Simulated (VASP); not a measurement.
# HBr (Fmmm) in VASP: notebook

The runs below take HBr through single point, with r2SCAN.

Everything below comes from runs of VASP 6.6.1. Logs are shortened: lines on timing, memory, paths and dates and some standing lists are left out, and cuts for length are marked.

## 1. Starting point

Symmetry: Fmmm, No. 69, orthorhombic system. Conventional cell: a = 5.555 Å, b = 5.640 Å, c = 6.063 Å, α = 90.00°, β = 90.00°, γ = 90.00°. Br (site symmetry mmm) is surrounded by 6 H at 2.78 to 3.03 Å. H (site symmetry mmm) has 6 Br at 2.78 to 3.03 Å as nearest neighbours.

## 2. Single point, r2SCAN

Contents of INCAR:

```
  PREC = Accurate
  ENCUT = 1100
  EDIFF = 1E-6
  ISMEAR = 0
  SIGMA = 0.05
  LREAL = F
  LASPH = T
  NELM = 100
  ALGO = Normal
  ISIF = 2
  LWAVE = F
  LCHARG = F
  METAGGA = R2SCAN
  LMIXTAU = T
  NBANDS = 11
  ADDGRID = F
```

Contents of KPOINTS:

```
regular mesh
0
Gamma
  3 3 3
```

Contents of POSCAR:

```
HBr
1.0
    0.0000000000      2.8200000000      3.0315000000
    2.7775000000      0.0000000000      3.0315000000
    2.7775000000      2.8200000000      0.0000000000
Br H
1 1
Direct
    0.5164780000      0.4925340000      0.5064700000
   -0.0340740000      0.0158880000      0.0072990000
```

Potentials or basis: VASP PAW PBE potentials, release 64 (Br, H_h).

Launch:

```
cat potpaw_PBE.64/Br/POTCAR potpaw_PBE.64/H_h/POTCAR > POTCAR
mpirun -np 1 vasp_std > vasp.out
```

OUTCAR:

```text
PREC = Accurate
   ENCUT = 1100
   EDIFF = 1E-6
   ISMEAR = 0
   LREAL = F
   LASPH = T
   NELM = 100
   ISIF = 2
   METAGGA = R2SCAN

 Found     14 irreducible k-points:

 Following reciprocal coordinates:
            Coordinates               Weight
  0.000000  0.000000  0.000000      1.000000
  0.333333  0.000000  0.000000      2.000000
 -0.333333 -0.333333 -0.333333      2.000000
  0.000000  0.000000  0.333333      2.000000
 -0.000000  0.333333 -0.000000      2.000000
  0.333333  0.333333  0.000000      2.000000
   k-points           NKPTS =     14   k-points in BZ     NKDIM =     14   number of bands    NBANDS=     11
   number of dos      NEDOS =    301   number of ions     NIONS =      2
   total plane-waves  NPLWV = 110592
   dimension x,y,z NGX =    48 NGY =   48 NGZ =   48
   dimension x,y,z NGXF=    96 NGYF=   96 NGZF=   96
   ions per type =               1   1
   NGX,Y,Z   is equivalent  to a cutoff of  19.27, 19.41, 20.16 a.u.
   NGXF,Y,Z  is equivalent  to a cutoff of  38.55, 38.82, 40.32 a.u.
 SYSTEM =  unknown system
   PREC   = accura    normal or accurate (medium, high low for compatibility)
   ISTART =      0    job   : 0-new  1-cont  2-samecut
   ICHARG =      2    charge: 1-file 2-atom 10-const
   ISPIN  =      1    spin polarized calculation?
   LNONCOLLINEAR =      F non collinear calculations
   LSORBIT =      F    spin-orbit coupling
   LASPH  =      T    aspherical Exc in radial PAW
   ENCUT  = 1100.0 eV  80.85 Ry    8.99 a.u.  11.20 11.12 10.70*2*pi/ulx,y,z
   NELM   =    100;   NELMIN=  2; NELMDL= -5     # of ELM steps
   EDIFF  = 0.1E-05   stopping-criterion for ELM
   LREAL  =      F    real-space projection
   EDIFFG = 0.1E-04   stopping-criterion for IOM
   NSW    =      0    number of steps for IOM
   IBRION =     -1    ionic relax: 0-MD 1-quasi-New 2-CG
   NFREE  =      0    steps in history (QN), initial steepest desc. (CG)
   ISIF   =      2    stress and relaxation
   ISYM   =      2    0-nonsym 1-usesym 2-fastsym
   POTIM  = 0.5000    time-step for ionic-motion
   TEBEG  =    0.0;   TEEND  =   0.0 temperature during run
   PSTRESS=    0.0 pullay stress
   NELECT =       8.0000    total number of electrons
   NUPDOWN=      -1.0000    fix difference up-down
   EMIN   =  10.00;   EMAX   =-10.00  energy-range for DOS
   EFERMI =   0.00;   METHOD = LEGACY
   ISMEAR =     0;   SIGMA  =   0.05  broadening in eV -4-tet -1-fermi 0-gaus
   EFERMI_NEDOS =   21; number of points for ismear=-14 and -15
   IALGO  =     38    algorithm
   IMIX   =      4    mixing-type and parameters
     AMIX     =   0.40;   BMIX     =  1.00
     AMIX_MAG =   1.60;   BMIX_MAG =  1.00
  volume/ion in A,a.u.               =      23.74       160.23
  Fermi-wavevector in a.u.,A,eV,Ry     =   0.904152  1.708599 11.122628  0.817490
  Thomas-Fermi vector in A             =   2.027564
   LORBIT       =      0    0 simple, 1 ext, 2 COOP (PROOUT), +10 PAW based schemes
   METAGGA = R2SCAN    functional components
   LHFCALC =     F    Hartree Fock is set to
   AEXX    =    0.0000 exact exchange contribution
   IVDW    =     0    specifies the selected vdW correction
   LEPSILON=     F    determine dielectric tensor
   LRPA    =     F    only Hartree local field effects (RPA)
 non-spin polarized calculation
 Gauss-broadening in eV      SIGMA  =   0.05
  energy-cutoff  :     1100.00
  volume of cell :       47.49
 maximum number of plane-waves:      3943
 NGX is ok and might be reduce to    48
   NGX = 23   NGY = 23   NGZ = 21

 number of electron       8.0000000 magnetization

 Free energy of the ion-electron system (eV)
  ---------------------------------------------------
  ext. energy  EPLUGINS =         0.00000000
  ---------------------------------------------------
  free energy    TOTEN  =       -14.10648044 eV

  energy without entropy =      -14.10501236  energy(sigma->0) =      -14.10574640

 E-fermi :  -2.1737     XC(G=0):  -7.9218

 val. band max:       -2.2034554007   @ k =   0.0000   0.0000   0.0000
 cond. band min:      -2.1439146172   @ k =   0.0000   0.0000   0.0000
 fundamental gap:      0.0595407835
 Fermi energy:        -2.1736709013

 k-point     1 :       0.0000    0.0000    0.0000
  band No.  band energies     occupation
      1     -16.0440      2.00000
      2      -2.8058      2.00000
      3      -2.2978      1.99955
      4      -2.2035      1.60045
      5      -2.1439      0.39999
      6       8.3409      0.00000
      7       9.4657      0.00000
      8       9.9937      0.00000
      9      10.0558      0.00000
     10      11.9803      0.00000
     11      12.7459      0.00000

 k-point     2 :       0.3333    0.0000    0.0000
  band No.  band energies     occupation
      1     -15.7791      2.00000
      2      -5.0905      2.00000
      3      -2.4736      2.00000
      4      -2.3708      2.00000
      5      -0.3914      0.00000
      6       6.0875      0.00000
      7       8.6097      0.00000
      8       9.2217      0.00000
      9      10.6113      0.00000
     10      12.5996      0.00000
     11      12.8071      0.00000

 k-point     3 :      -0.3333   -0.3333   -0.3333
  band No.  band energies     occupation
      1     -15.7776      2.00000
      2      -5.1058      2.00000
      3      -2.4736      2.00000
      4      -2.3898      2.00000
      5      -0.3433      0.00000
      6       6.0506      0.00000
      7       8.6149      0.00000
      8       9.2389      0.00000
      9      10.6703      0.00000
     10      12.5815      0.00000
     11      12.8003      0.00000

 k-point     4 :       0.0000    0.0000    0.3333
  band No.  band energies     occupation
      1     -15.7772      2.00000
      2      -5.1117      2.00000
      3      -2.4778      2.00000
      4      -2.3873      2.00000
      5      -0.3307      0.00000
      6       6.0352      0.00000
      7       8.6254      0.00000
      8       9.2447      0.00000
      9      10.6896      0.00000
     10      12.5740      0.00000
     11      12.7942      0.00000

 k-point     5 :      -0.0000    0.3333   -0.0000
  band No.  band energies     occupation
      1     -15.7778      2.00000
      2      -5.1076      2.00000
      3      -2.4809      2.00000
      4      -2.3710      2.00000
      5      -0.3528      0.00000
      6       6.0440      0.00000
      7       8.6358      0.00000
      8       9.2387      0.00000
      9      10.6681      0.00000
     10      12.5806      0.00000
     11      12.7905      0.00000

 k-point     6 :       0.3333    0.3333    0.0000
  band No.  band energies     occupation
      1     -15.7568      2.00000
      2      -4.2113      2.00000
      3      -2.8388      2.00000
      4      -2.7494      2.00000
      5      -1.8936      0.00000
      6       7.3033      0.00000
      7       8.4806      0.00000
      8      11.4364      0.00000
      9      11.9355      0.00000
     10      12.2767      0.00000
     11      14.0231      0.00000

 [... further k-points ...]

------------------------ aborting loop because EDIFF is reached ----------------------------------------

  FORCE on cell =-STRESS in cart. coord.  units (eV):
  Direction    XX          YY          ZZ          XY          YZ          ZX
  --------------------------------------------------------------------------------------
  -------------------------------------------------------------------------------------
  Total       -2.6159433     -2.4853601     -1.0088300      0.0105245      0.0228915     -0.0106157
  in kB      -88.2567960    -83.8511769    -34.0359456      0.3550766      0.7723153     -0.3581542
  external PRESSURE =     -68.7146395 kB  Pullay stress =       0.0000000 kB

 VOLUME and BASIS-vectors are now :
 -----------------------------------------------------------------------------
  energy-cutoff  :     1100.00
  volume of cell :       47.49
      direct lattice vectors                 reciprocal lattice vectors
     0.000000000  2.820000000  3.031500000    -0.180018002  0.177304965  0.164934851
     2.777500000  0.000000000  3.031500000     0.180018002 -0.177304965  0.164934851
     2.777500000  2.820000000  0.000000000     0.180018002  0.177304965 -0.164934851

 POSITION                                       TOTAL-FORCE (eV/Angst)
 -----------------------------------------------------------------------------------
      2.77473      2.88471      3.05882        -0.405816      0.731374      0.168821
      0.06440      2.74449      2.97637         0.405816     -0.731374     -0.168821
 -----------------------------------------------------------------------------------
    total drift:                               -0.000011     -0.000008     -0.000001

  FREE ENERGIE OF THE ION-ELECTRON SYSTEM (eV)
  ---------------------------------------------------
  free  energy   TOTEN  =       -14.1064804414 eV

  energy  without entropy=      -14.1050123577  energy(sigma->0) =      -14.10574640
```

Wall time 71 s (1 thread of Intel Xeon Platinum 8488C (Sapphire Rapids), shared host); peak memory 0.33 GiB.

These settings aren't checked as converged: the numbers below hold their error.

What came out:

* Free energy: -14.1065 eV
* Pressure: -6.9 GPa
* Largest force: 0.853 eV/Å
* Band gap on the k mesh: 0.06 eV, direct

Caveat: the k mesh is coarse (spacing up to 0.63 Å⁻¹), so the values aren't converged; the PAW data sets were made with another functional, which shifts forces and pressure a little; an odd mesh through Γ misses points on the zone boundary, where band edges often lie.

## 3. Single point, r2SCAN

INCAR: that of step 2 with these lines changed.

```diff
@@ -1,3 +1,3 @@
   PREC = Accurate
-  ENCUT = 1100
+  ENCUT = 700
   EDIFF = 1E-6
```

Contents of KPOINTS:

```
regular mesh
0
Gamma
  4 4 4
```

Contents of POSCAR:

```
HBr
1.0
    0.0000000000      2.8200000000      3.0315000000
    2.7775000000      0.0000000000      3.0315000000
    2.7775000000      2.8200000000      0.0000000000
Br H
1 1
Direct
    0.5000000000      0.5000000000      0.5000000000
    0.0000000000      0.0000000000      0.0000000000
```

Potentials or basis: VASP PAW PBE potentials, release 64 (Br, H_h).

Launch:

```
cat potpaw_PBE.64/Br/POTCAR potpaw_PBE.64/H_h/POTCAR > POTCAR
mpirun -np 1 vasp_std > vasp.out
```

It took 36 s on 1 thread of Intel Xeon Platinum 8488C (Sapphire Rapids), shared host; peak memory 0.21 GiB.

These settings aren't checked as converged: the numbers below hold their error.

What came out:

* Free energy: -14.1537 eV
* Band gap on the k mesh: none (metal or under the smearing width)

Caveat: the k mesh is coarse (spacing up to 0.47 Å⁻¹), so the values aren't converged; the cutoff is under 1.25 times the usual one of these potentials, so pressure, stress and relaxed cells hold a basis-set (Pulay) error; the PAW data sets were made with another functional, which shifts forces and pressure a little.

## 4. Single point, r2SCAN

INCAR is that of step 3.

KPOINTS is that of step 3.

Contents of POSCAR:

```
HBr
1.0
    0.0000000000      2.8200000000      3.0315000000
    2.7775000000      0.0000000000      3.0315000000
    2.7775000000      2.8200000000      0.0000000000
Br H
1 1
Direct
    0.5164780000      0.4925340000      0.5064700000
   -0.0340740000      0.0158880000      0.0072990000
```

Launch:

```
cat potpaw_PBE.64/Br/POTCAR potpaw_PBE.64/H_h/POTCAR > POTCAR
mpirun -np 1 vasp_std > vasp.out
```

Wall time 69 s (1 thread of Intel Xeon Platinum 8488C (Sapphire Rapids), shared host); peak memory 0.22 GiB.

The run converged, but some of its settings lie outside the range that counts as converged, so its numbers aren't taken as properties of the crystal.

What came out:

```
Free energy            : -14.2091 eV
Largest force          : 0.657 eV/Å
Band gap on the k mesh : none (metal or under the smearing width)
```

Caveat: the k mesh is coarse (spacing up to 0.47 Å⁻¹), so the values aren't converged; the cutoff is under 1.25 times the usual one of these potentials, so pressure, stress and relaxed cells hold a basis-set (Pulay) error; the PAW data sets were made with another functional, which shifts forces and pressure a little.

## 5. Single point, r2SCAN

INCAR: that of step 4 with these lines changed.

```diff
@@ -1,3 +1,3 @@
   PREC = Accurate
-  ENCUT = 700
+  ENCUT = 800
   EDIFF = 1E-6
```

KPOINTS is that of step 4.

Contents of POSCAR:

```
HBr
1.0
    0.0000000000      2.8200000000      3.0315000000
    2.7775000000      0.0000000000      3.0315000000
    2.7775000000      2.8200000000      0.0000000000
Br H
1 1
Direct
    0.5000000000      0.5000000000      0.5000000000
    0.0000000000      0.0000000000      0.0000000000
```

Launch:

```
cat potpaw_PBE.64/Br/POTCAR potpaw_PBE.64/H_h/POTCAR > POTCAR
mpirun -np 1 vasp_std > vasp.out
```

Wall time 51 s (1 thread of Intel Xeon Platinum 8488C (Sapphire Rapids), shared host); peak memory 0.25 GiB.

The run converged, but some of its settings lie outside the range that counts as converged, so its numbers aren't taken as properties of the crystal.

What came out:

| Property | Result |
| --- | --- |
| Free energy | -14.1533 eV |
| Band gap on the k mesh | none (metal or under the smearing width) |

Caveat: the k mesh is coarse (spacing up to 0.47 Å⁻¹), so the values aren't converged; the cutoff is under 1.25 times the usual one of these potentials, so pressure, stress and relaxed cells hold a basis-set (Pulay) error; the PAW data sets were made with another functional, which shifts forces and pressure a little.

## 6. The reference run

An earlier run on the cell as given: functional PBE; potentials or basis VASP PAW PBE potentials, release 64 (Br, H); cutoff 520 eV; k mesh 8 × 8 × 8; occupations fermi-dirac, width 0.05 eV; no spin polarisation.

- Pressure: -7.1 GPa
- Band gap on the k mesh: none (metal or under the smearing width)
